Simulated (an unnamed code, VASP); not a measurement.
# One calculation of HgSe, two programs

```xyz
2
Lattice="0.0000 3.0390 3.0390 3.0390 0.0000 3.0390 3.0390 3.0390 0.0000" Properties=species:S:1:pos:R:3 pbc="T T T"
Hg    0.0000    0.0000    0.0000
Se    4.5585    4.5585    4.5585
```

Alike in both runs: task band structure; functional HSEsol; k mesh 4 × 4 × 4; occupations fermi-dirac, width 0.05 eV; no spin polarisation.

|  | VASP | unnamed code |
| --- | --- | --- |
| version | VASP 6.6.1 | unnamed code |
| potentials or method | VASP PAW PBE potentials, release 64 (Hg, Se) | unnamed-code PAW |
| plane-wave cutoff (eV) | 520 | 420 |
| valence electrons in the cell | 18 | 36 |

VASP gave:

* gap on the k mesh at the Fermi level (eV): none
* pressure (GPa): 1.2

Problem. Estimate the unnamed code's values.

Solution. gap on the k mesh at the Fermi level (eV): none; pressure (GPa): 1.0.

A gap of «none» marks a metal or a gap that the smearing closes. The two sets of potentials don't hold the same shells in valence.

Caveats: the k mesh is coarse (spacing up to 0.45 Å⁻¹), so the values aren't converged, least of all with exact exchange; spin-orbit coupling is left out, which moves the levels of the heavy elements; the PAW data sets were made with another functional, which shifts forces and pressure a little (VASP); the PAW data sets come from PBE, with cores solved anew for the run's functional, which leaves a small shift of forces and pressure (unnamed code); the thresholds are loose for stress (unnamed code).

Run times:

- unnamed code: 275 s of wall time on 2 threads of an Intel Xeon at 2.5 GHz (Skylake/Cascade Lake), started by `dft run input.yaml --threads 2 --pin off --max-ram 5632MiB --backend cpu --events-out ev --progress --plain --runs-dir out`.

Each run was timed once on a shared host, so it is rough. A time includes anything else that the run computed. The unnamed code was a development build.
